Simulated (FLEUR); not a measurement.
The system is MnAu.

```
Au Mn
1.0
     3.18872    0.00000    0.00000
     0.00000    3.18872    0.00000
     0.00000    0.00000    3.30986
Au Mn
1 1
Direct
  0.00000 0.00000 0.00000
  0.50000 0.50000 0.50000
```

The cell comes from a database or a generator and needn't be the stable form of this composition.

Base run:

| Property | Result |
| --- | --- |
| Program | FLEUR MaX-R8.1 (later development tree) |
| Functional | LDA |
| Potentials or basis | all-electron |
| Basis | FLAPW |
| Kmax | 4.1 1/bohr |
| k mesh | 8 × 8 × 8 |
| Occupations | fermi-dirac, width 0.05 eV |
| Spin | collinear spin, ferromagnetic start |
| Starting moments | [0.0, 4.001] μB |

Its results: net moment 4.03 μB per cell; site moments Au +0.08; Mn +3.86 μB.

Problem. After a change of settings the same cell gave: net moment 4.33 μB per cell; site moments Au +0.07; Mn +4.25 μB. Which change was it?
A. muffin-tin radii from Au 2.45, Mn 2.45 bohr to Au 2.42, Mn 2.42 bohr
B. functional from LDA to PBEsol; muffin-tin radii from Au 2.45, Mn 2.45 bohr to Au 2.42, Mn 2.42 bohr
C. functional from LDA to SCAN

Solution. C.

Caveats: the meta-GGA is that of a development version, with a GGA for the radial functions and cores and without core tails (some runs).

Timing: 7 timed runs behind this (inputs of 2 atoms) took 2.4 to 3.6 min of wall time each (median 2.8 min), on one thread of Arm Neoverse V1 or Arm Neoverse V2. For example: LDA single point, 2.4 min; LDA band structure, 2.4 min; SCAN single point, 2.9 min; SCAN band structure, 3.6 min. This isn't a like-for-like benchmark. The hosts were shared with other jobs, which can slow a run.
